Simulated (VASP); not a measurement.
Runs of VASP 6.6.1 on LuPd3. Symmetry: Pm-3m, No. 221, cubic system. The conventional cell has a = 4.029 Å, b = 4.029 Å, c = 4.029 Å, α = 90.00°, β = 90.00°, γ = 90.00°. Lu (site symmetry m-3m) has 12 Pd at 2.85 Å as nearest neighbours. Pd (site symmetry 4/mmm) has 4 Lu at 2.85 Å and 8 Pd at 2.85 Å as nearest neighbours. 

| level | potentials or basis | cutoff (eV) | smearing | further INCAR settings | gap on the mesh (eV) | pressure (GPa) |
| --- | --- | --- | --- | --- | --- | --- |
| PBEsol | VASP PAW PBE potentials, release 64 (Lu_3, Pd), 4f in core | 520 | gaussian 0.02 eV | ALGO = Fast; EDIFF = 1.00e-07 | none | -2.7 |
| BEEF-vdW | VASP PAW PBE potentials, release 64 (Lu_3, Pd), 4f in core | 520 | tetrahedron | ALGO = Normal; EDIFF = 1e-06 | none | (a) |
| PBEsol | VASP PAW PBE potentials, release 64 (Lu_3, Pd), 4f in core | 520 | gaussian 0.02 eV | ALGO = Normal; EDIFF = 1e-06 | none | -2.7 |
| TPSS+D3 | VASP PAW PBE potentials, release 64 (Lu_3, Pd_pv), 4f in core | 600 | methfessel-paxton 0.2 eV | ALGO = Normal; EDIFF = 1.00e-07 | none | -9.4 |

Alike in all rows: task single point; no spin polarisation; cell as given; k mesh 7 × 7 × 7.

Problem. Fill in the values left out.

Solution. (a) 8.1.

Caveats: the PAW data sets were made with another functional, which shifts forces and pressure a little; tetrahedron occupations give inexact forces and stress in metals (some runs); pairwise dispersion overbinds metals, which lowers pressure and volume (some runs).

A k mesh can miss the band edges, and the runs leave out spin-orbit coupling on Lu, Pd.

A gap of «none» marks a metal or a gap under the smearing width.

The runs don't all hold the same shells in valence.

Wall-clock times with 4 atoms in the input: PBEsol single point (2 runs), 14 to 24 s each; BEEF-vdW single point, 32 s; TPSS+D3 single point, 84 s. They ran on one MPI rank of Intel Xeon 6975P-C (Granite Rapids). The times give a sense of scale, and aren't a controlled comparison. The hosts were shared, so the times are rough.
